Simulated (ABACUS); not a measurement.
Runs of ABACUS 3.10.1 on SiRu. The structure is cubic, space group Pm-3m (No. 221). The conventional cell has a = 2.916 Å, b = 2.916 Å, c = 2.916 Å, α = 90.00°, β = 90.00°, γ = 90.00°. Ru (site symmetry m-3m) is surrounded by 8 Si at 2.53 Å. Si (site symmetry m-3m) has 8 Ru at 2.53 Å as nearest neighbours. The cell comes from a database or a generator and needn't be the stable form of this composition.

```csv
task,potentials or basis,cell,gap on the mesh (eV),pressure (GPa),V0 of scaled cells (Å³/atom),B0 (GPa)
single point,"PseudoDojo NC SR 0.4.1 PBE standard, TZDP LCAO (the cutoffs set its grid)",as given,none,6.4,-,-
single point,"PseudoDojo NC SR 0.4.1 PBE standard, DZP LCAO (the cutoffs set its grid)","atoms moved at random, drawn with an rms of 0.05 Å",none,8.5,-,-
equation of state,"PseudoDojo NC SR 0.4.1 PBE standard, DZP LCAO (the cutoffs set its grid)",as given,-,-,(a),250
equation of state,"PseudoDojo NC SR 0.4.1 PBE standard, TZDP LCAO (the cutoffs set its grid)",as given,-,-,12.69,(b)
single point,"PseudoDojo NC SR 0.4.1 PBE standard, DZP LCAO (the cutoffs set its grid)",as given,none,7.7,-,-
```

Alike in all rows: level PBE; no spin polarisation; k mesh 9 × 9 × 9; cutoff (eV) 1361; smearing fermi-dirac 0.05 eV.

**Question.** Estimate the missing entries.

**Answer.** (a) 12.77; (b) 260.

Caveats: the atomic orbitals were generated for these runs and aren't a published set; the basis of atomic orbitals isn't converged, which shifts pressures, moduli and gaps.

A k mesh can miss the band edges, and the runs leave out spin-orbit coupling on Ru.

A gap of «none» marks a metal or a gap under the smearing width.

Wall-clock times with 2 atoms in the input: PBE single point (3 runs), 4 to 9.1 s each; PBE equation of state (2 runs), 29 to 52 s each. They ran on 4 MPI ranks of AMD EPYC 7B13 (Zen 3). Launch command: `OMP_NUM_THREADS=1 mpirun -np 4 abacus > log`. The times give a sense of scale, and aren't a controlled comparison. The hosts were shared with other jobs, which can slow a run.
